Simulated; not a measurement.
A 10-atom cell of B2O3 (Cmc2_1) from a materials database at its r2SCAN geometry, run at 4 levels of theory. No spin polarisation and no zero-point or thermal motion.

The LDA input:
```yaml
crystal:
  lattice:
    - [3.9041637623, -2.3084529919, 0.0]
    - [3.9041637623, 2.3084529919, 0.0]
    - [0.0, 0.0, 4.1320158243]
  atoms:
    - { symbol: B, position: [0.324182617, 0.0059230338, 0.43219705] }
    - { symbol: B, position: [0.675817383, 0.9940769662, 0.93219705] }
    - { symbol: B, position: [0.0059230338, 0.324182617, 0.93219705] }
    - { symbol: B, position: [0.9940769662, 0.675817383, 0.43219705] }
    - { symbol: O, position: [0.24534951, 0.75465049, 0.4997094877] }
    - { symbol: O, position: [0.75465049, 0.24534951, 0.9997094877] }
    - { symbol: O, position: [0.6604883038, 0.9212402812, 0.5816472111] }
    - { symbol: O, position: [0.3395116962, 0.0787597188, 0.0816472111] }
    - { symbol: O, position: [0.9212402812, 0.6604883038, 0.0816472111] }
    - { symbol: O, position: [0.0787597188, 0.3395116962, 0.5816472111] }
kpoints:
  mp_grid: { grid: [6, 6, 6] }
  band_path:
    path:
      - [0.0, 0.0, 0.0]
      - [0.5, 0.5, 0.0]
      - [0.6625970629, 0.3374029371, 0.0]
      - [0.3374029371, -0.3374029371, 0.0]
      - [0.0, 0.0, -0.5]
      - [0.3374029371, -0.3374029371, -0.5]
      - [0.6625970629, 0.3374029371, -0.5]
      - [0.5, 0.5, -0.5]
      - [0.5, 0.0, 0.0]
      - [-0.109375, 0.109375, 0.369792]
    npoints: 1
hamiltonian:
  xc: lda
scf:
  occupations: { method: fixed }
  n_extra_bands: 6
output:
  forces: true
  stress: true
  eigenvalues: true
```

Main results, then, where recorded, the levels near the gap in eV from the Fermi energy (columns number the bands from 0), one row a point of the path (Γ, Y, F₀, Δ₀, Z, B₀, G₀, T, S, (-0.109, 0.109, 0.370)):
```
Crystal: 10 atoms, lattice volume = 74.480 Å³
Symmetry: 4 space group operations
Space group: Cmc21 (ITA 36)
```
```
Basis set: ecut = 420 eV, 1459 PW (Γ)
k-points: 52 of 216 (time reversal used)
SCF converged after 7 iterations
Free energy (F): -3940.513816 eV
Fermi energy:    5.645805 eV
--- Forces (eV/Å), atoms counted from 1 ---
  atom   1  B       0.04065      0.00201      0.03472
  atom   2  B     -0.04065    -0.00201      0.03472
  atom   3  B       0.04065    -0.00201      0.03472
  atom   4  B     -0.04065      0.00201      0.03472
  atom   5  O       0.00000      0.16600    -0.07717
  atom   6  O       0.00000    -0.16600    -0.07717
  atom   7  O     -0.06364    -0.05853      0.00386
  atom   8  O       0.06364      0.05853      0.00386
  atom   9  O     -0.06364      0.05853      0.00386
  atom  10  O       0.06364    -0.05853      0.00386
--- Stress (GPa, compression-positive) ---
       -5.341588       0.000000       0.000000
        0.000000      -5.848628       0.000000
        0.000000       0.000000      -5.998793
  P = ⅓ Tr σ = -5.7297 GPa (-57.297 kbar)
```
```tsv
band_21	band_22	band_23	band_24	band_25	band_26
-0.659	-0.321	-0.297	8.399	8.936	9.490
-0.803	-0.789	-0.452	9.019	9.366	9.548
-0.870	-0.822	-0.409	8.655	9.400	10.156
-0.870	-0.822	-0.409	8.655	9.400	10.156
-0.845	-0.046	-0.046	8.844	8.844	10.473
-1.163	-0.429	-0.429	9.235	9.235	9.808
-1.163	-0.429	-0.429	9.235	9.235	9.808
-1.304	-0.542	-0.542	9.238	9.238	9.441
-0.809	-0.465	-0.245	9.441	9.533	9.592
-0.935	-0.241	0.024	8.862	9.566	9.711
```

LDA gives an indirect gap of 8.37 eV, from k = (-0.109, 0.109, 0.370) to Γ; the least direct gap is 8.70 eV at Γ.

r2SCAN. Against the first input these blocks differ (the band path and keys that only write files left aside):
```yaml
hamiltonian:
  xc: r2scan
```

```
Basis set: ecut = 500 eV, 1893 PW (Γ)
k-points: 52 of 216 (time reversal used)
SCF converged after 7 iterations
Free energy (F): -4047.442369 eV
Fermi energy:    5.499992 eV
--- Forces (eV/Å), atoms counted from 1 ---
  atom   1  B     -0.00013    -0.00015      0.00023
  atom   2  B       0.00013      0.00015      0.00023
  atom   3  B     -0.00013      0.00015      0.00023
  atom   4  B       0.00013    -0.00015      0.00023
  atom   5  O       0.00000      0.00053    -0.00021
  atom   6  O       0.00000    -0.00053    -0.00021
  atom   7  O       0.00068      0.00016    -0.00012
  atom   8  O     -0.00068    -0.00016    -0.00012
  atom   9  O       0.00068    -0.00016    -0.00012
  atom  10  O     -0.00068      0.00016    -0.00012
--- Stress (GPa, compression-positive) ---
        0.025739       0.000000       0.000000
        0.000000       0.023636       0.000000
        0.000000       0.000000       0.033935
  P = ⅓ Tr σ = 0.0278 GPa (0.278 kbar)
```
```tsv
band_21	band_22	band_23	band_24	band_25	band_26
-0.637	-0.316	-0.276	9.384	10.166	10.735
-0.824	-0.810	-0.443	10.203	10.658	10.810
-0.861	-0.813	-0.397	9.878	10.628	11.373
-0.861	-0.813	-0.397	9.878	10.628	11.373
-0.816	-0.051	-0.051	9.968	9.968	11.605
-1.163	-0.423	-0.423	10.447	10.447	10.981
-1.163	-0.423	-0.423	10.447	10.447	10.981
-1.327	-0.535	-0.535	10.458	10.458	10.574
-0.787	-0.448	-0.251	10.671	10.769	10.794
-0.919	-0.235	0.023	9.996	10.756	10.902
```

r2SCAN gives an indirect gap of 9.36 eV, from k = (-0.109, 0.109, 0.370) to Γ; the least direct gap is 9.66 eV at Γ. The mean stress is close to zero (0.03 GPa).

Question: In the first input these blocks are replaced (the band path and keys that only write files left aside):
```yaml
hamiltonian:
  xc: hse06
```
What comes out?

Answer:
```
Basis set: ecut = 420 eV, 1459 PW (Γ)
k-points: 52 of 216 (time reversal used)
Exchange kernel: α = 0.2500, screened, ω = 0.2079 Å⁻¹, Wigner–Seitz truncation, v(0) = 1046.8831 eV·Å³, q-mesh 6×6×6
hybrid outer 1: dexx = +1.785e-2 eV, tail = 3.02e-5 eV
hybrid outer 2: dexx = +4.332e-7 eV, tail = 1.31e-8 eV, Δε = 1.94e-3 eV, ΔF = 4.74e-3 eV/Å
hybrid SCF converged: 2 outer / 10 inner (+2 warm-up)
Free energy (F): -4036.822344 eV
Fermi energy:    4.561163 eV
--- Forces (eV/Å), atoms counted from 1 ---
  atom   1  B       0.04067      0.02707      0.01361
  atom   2  B     -0.04067    -0.02707      0.01361
  atom   3  B       0.04067    -0.02707      0.01361
  atom   4  B     -0.04067      0.02707      0.01361
  atom   5  O       0.00000      0.09479    -0.06781
  atom   6  O       0.00000    -0.09479    -0.06781
  atom   7  O     -0.05141    -0.03442      0.02030
  atom   8  O       0.05141      0.03442      0.02030
  atom   9  O     -0.05141      0.03442      0.02030
  atom  10  O       0.05141    -0.03442      0.02030
--- Stress (GPa, compression-positive) ---
       -2.051856       0.000000       0.000000
        0.000000      -1.802957       0.000000
        0.000000       0.000000      -1.936976
  P = ⅓ Tr σ = -1.9306 GPa (-19.306 kbar)
```
```tsv
band_21	band_22	band_23	band_24	band_25	band_26
-0.610	-0.321	-0.233	10.655	11.333	11.894
-0.858	-0.832	-0.427	11.382	11.838	12.026
-0.885	-0.823	-0.393	11.035	11.828	12.587
-0.885	-0.823	-0.393	11.035	11.828	12.587
-0.789	-0.070	-0.070	11.147	11.147	12.870
-1.206	-0.420	-0.420	11.624	11.624	12.181
-1.206	-0.420	-0.420	11.624	11.624	12.181
-1.398	-0.538	-0.538	11.635	11.635	11.768
-0.774	-0.449	-0.263	11.858	11.954	12.004
-0.921	-0.245	0.021	11.176	11.952	12.098
```
With HSE06 the valence top lies at k = (-0.109, 0.109, 0.370) and the conduction bottom at Γ, 10.63 eV higher; the smallest vertical gap, at Γ, is 10.89 eV. The mean pressure at these positions is -1.9 GPa, compression counted positive. (The program warns that its thresholds are loose for a hybrid's stress.)

PBE0. Against the first input these blocks differ (the band path and keys that only write files left aside):
```yaml
hamiltonian:
  xc: pbe0
```

```
Basis set: ecut = 420 eV, 1459 PW (Γ)
k-points: 52 of 216 (time reversal used)
hybrid outer 1: dexx = +2.225e-2 eV, tail = 4.09e-5 eV
hybrid outer 2: dexx = +7.915e-7 eV, tail = 1.99e-8 eV, Δε = 2.44e-3 eV, ΔF = 5.16e-3 eV/Å
hybrid SCF converged: 2 outer / 10 inner (+2 warm-up)
Free energy (F): -4037.522218 eV
Fermi energy:    4.155971 eV
--- Forces (eV/Å), atoms counted from 1 ---
  atom   1  B       0.03798      0.02550      0.01165
  atom   2  B     -0.03798    -0.02550      0.01165
  atom   3  B       0.03798    -0.02550      0.01165
  atom   4  B     -0.03798      0.02550      0.01165
  atom   5  O       0.00000      0.09358    -0.06419
  atom   6  O       0.00000    -0.09358    -0.06419
  atom   7  O     -0.04976    -0.03384      0.02045
  atom   8  O       0.04976      0.03384      0.02045
  atom   9  O     -0.04976      0.03384      0.02045
  atom  10  O       0.04976    -0.03384      0.02045
--- Stress (GPa, compression-positive) ---
       -2.046147       0.000000       0.000000
        0.000000      -1.789596       0.000000
        0.000000       0.000000      -1.905406
  P = ⅓ Tr σ = -1.9137 GPa (-19.137 kbar)
```
```tsv
band_21	band_22	band_23	band_24	band_25	band_26
-0.610	-0.322	-0.231	11.418	12.123	12.681
-0.857	-0.831	-0.428	12.178	12.635	12.818
-0.889	-0.827	-0.395	11.826	12.621	13.377
-0.889	-0.827	-0.395	11.826	12.621	13.377
-0.791	-0.071	-0.071	11.942	11.942	13.663
-1.211	-0.422	-0.422	12.416	12.416	12.976
-1.211	-0.422	-0.422	12.416	12.416	12.976
-1.401	-0.540	-0.540	12.429	12.429	12.564
-0.776	-0.451	-0.263	12.653	12.747	12.794
-0.924	-0.246	0.021	11.970	12.749	12.884
```

PBE0 gives an indirect gap of 11.40 eV, from k = (-0.109, 0.109, 0.370) to Γ; the least direct gap is 11.65 eV at Γ. With the atoms held, the mean pressure is -1.9 GPa (compression positive). The stress of a hybrid is loosely converged here.

Totals of different functionals can't be compared.

The meshes of the hybrids are coarse, so their gaps aren't converged to the digits shown.

Wall-clock times with 10 atoms in the input: LDA single point, 4.1 s; PBE band structure, 8.6 s; r2SCAN single point, 8.6 s; PBE relaxation, 36 s; r2SCAN relaxation, 43 s; HSE06 single point, 4.3 min; PBE0 single point, 4.6 min. They ran on 4 threads of Intel Xeon at 2.7 GHz. Launch command: `dft run input.yaml --threads 4 --pin off --max-ram 7372MiB --backend cpu --events-out ev --progress --plain --runs-dir out`. This isn't a like-for-like benchmark. The hosts were shared, so the times are rough. The program was a development build.
